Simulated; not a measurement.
**GaNi: convergence with n extra bands**

Input of the first run (n extra bands 1); the others differ in this setting and in those tied to it:

Contents of input.yaml:

```yaml
crystal:
  lattice:
    - [2.886, 0.0, 0.0]
    - [0.0, 2.886, 0.0]
    - [0.0, 0.0, 2.886]
  atoms:
    - { symbol: Ga, position: [-0.007821, 0.002883, 0.000472] }
    - { symbol: Ni, position: [0.515171, 0.502226, 0.507505], spin: 1.0 }
hamiltonian:
  xc: pbe
  pseudopotentials: { kind: paw }
magnetization:
  spin_polarized: true
kpoints:
  mp_grid: { grid: [7, 7, 7] }
scf:
  occupations: { method: gaussian, width: 0.1 }
  n_extra_bands: 1
output:
  forces: true
  stress: true
  eigenvalues: true
```

Potentials or basis: built-in PAW.

Launch:

```bash
$ dft run input.yaml --threads 2 --pin off --max-ram 5632MiB --backend cpu --events-out ev --progress --plain --runs-dir out
```

The cell isn't the ideal one: atoms moved at random, drawn with an rms of 0.05 Å.

Hardware: 2 threads of Intel(R) Xeon(R) Processor @ 2.50GHz (Skylake/Cascade Lake), on a shared host.

```tsv
n extra bands	energy less the tightest run, at zero smearing (meV/atom)	SCF cycles	CPU time (s)	peak memory (GiB)
1	0.00	11	39	0.46
2	0.00	12	43	0.46
4	0.00	11	44	0.48
8	0.00	11	53	0.51
16	0.00	11	65	0.57
32	0.00	12	100	0.69
```

Against the tightest run, the energy stays within 1 meV/atom from 1 on. The tightest run that finished is the yardstick and may itself not be fully converged.

Caveat, for the tightest run too: the starting moments weren't kept.
